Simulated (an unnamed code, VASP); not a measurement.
## One calculation of GaHO2, two programs

```
CELL_PARAMETERS angstrom
2.90413 0.00000 0.00000
0.00000 4.24509 0.00000
0.00000 0.00000 4.80004
ATOMIC_POSITIONS crystal
Ga 0.00000 0.77525 0.00125
Ga 0.50000 0.22475 0.50125
O 0.50000 0.00880 0.85026
O 0.00000 0.99120 0.35026
O 0.50000 0.49504 0.14305
O 0.00000 0.50496 0.64305
H 0.00000 0.69493 0.51875
H 0.50000 0.30507 0.01875
```

Change from the starting cell: volume scaled by 0.94.

Alike in both runs: task single point; functional PBE; k mesh 9 × 6 × 6; occupations fermi-dirac, width 0.05 eV; no spin polarisation.

|  | VASP | unnamed code |
| --- | --- | --- |
| version | VASP 6.6.1 | unnamed code |
| potentials or method | VASP PAW PBE potentials, release 64 (Ga_d, O, H) | unnamed-code PAW |
| plane-wave cutoff (eV) | 520 | 420 |
| valence electrons in the cell | 52 | 52 |

The unnamed code gave:

* gap on the k mesh at the Fermi level (eV): 4.10
* least direct gap on the mesh (eV): 4.10
* pressure (GPa): 23.5
* largest component of the traceless stress (GPa): 0.90
* rms of the force components (eV/Å): 0.350

Task: Which values does VASP return?

Result: gap on the k mesh at the Fermi level (eV): 4.10; least direct gap on the mesh (eV): 4.10; pressure (GPa): 24.4; largest component of the traceless stress (GPa): 0.91; rms of the force components (eV/Å): 0.385.

Atom by atom the forces differ by 0.038 eV/Å (rms over components).

Caveats: odd divisions of the mesh miss points on the zone boundary, where band edges often lie, so the gap on the mesh can be too wide (unnamed code); the pressure holds a Pulay correction of +1.0 GPa for the finite cutoff (unnamed code).

Run times:

- unnamed code: 2.9 s of wall time on 4 threads of an Arm Neoverse V2, started by `dft run input.yaml --threads 4 --pin off --max-ram 10240MiB --backend cpu --events-out ev --progress --plain --runs-dir out`.

Each time is that of a single run on a host shared with other jobs, which can slow it. A run may also have computed things that aren't shown. The unnamed code was a development build. These times show the scale of the cost.
